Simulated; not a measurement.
## NiO2: do energies and stresses tell the same story?

These are results of an electronic-structure code, DFT PBEsol, scalar-relativistic, plane waves, PAW, not measurements.

Settings: cutoff 420 eV, Γ-centred mesh 12×12×6 on the computed 3-atom cell, Gaussian smearing of 0.02 eV; no spin polarisation.

Relaxed cell: C2/m, a = 4.823 Å, b = 2.785 Å, c = 5.110 Å, α = 90.00°, β = 108.23°, γ = 90.00°, 3 atoms in the primitive cell. Whether it is the stable form of this composition wasn't checked.

Energies at zero smearing and pressures from the stress tensor, at volumes with shape and atoms relaxed:
```tsv
V (Å³/atom)	E − E(first) (meV/atom)	P (GPa)
10.213	0.00	0.756
10.539	-0.99	0.302
10.865	-1.29	0.013
11.191	-1.25	-0.088
11.516	-1.12	-0.101
```

Q: Check P = −dE/dV between neighbouring volumes, and get the bulk modulus from the pressures alone.

A: With 1 eV/Å³ = 160.2 GPa:
```csv
middle V (Å³/atom),−ΔE/ΔV (GPa),mean P (GPa)
10.376,0.488,0.529
10.702,0.146,0.158
11.028,-0.019,-0.037
11.353,-0.067,-0.094
```

The two differ by 0.041 GPa at most. The mean of two end pressures misses the average over a step by about ΔV² P″/12, up to 0.017 GPa here; with that taken off 0.032 GPa remains, from the finite cutoff, the mesh or the relaxation's tolerance. Around V = 10.865 Å³/atom, the two neighbours give B = −V ΔP/ΔV = 10.865 × 0.390 / 0.652 = 6.5 GPa, against B0 = 4.4 GPa from the Birch–Murnaghan fit of the energies, which describes these points poorly (B0' = 33.7).

The cell holds layers, and where no dispersion correction was added their binding is poorly described.

A ferromagnetic start lost its moments in a first run, so spin was left out; other magnetic orders weren't tried.

Cost: 6 runs of about 16 core-minutes in all, on Intel Xeon Processor @ 2.50GHz (Skylake/Cascade Lake) (shared hosts).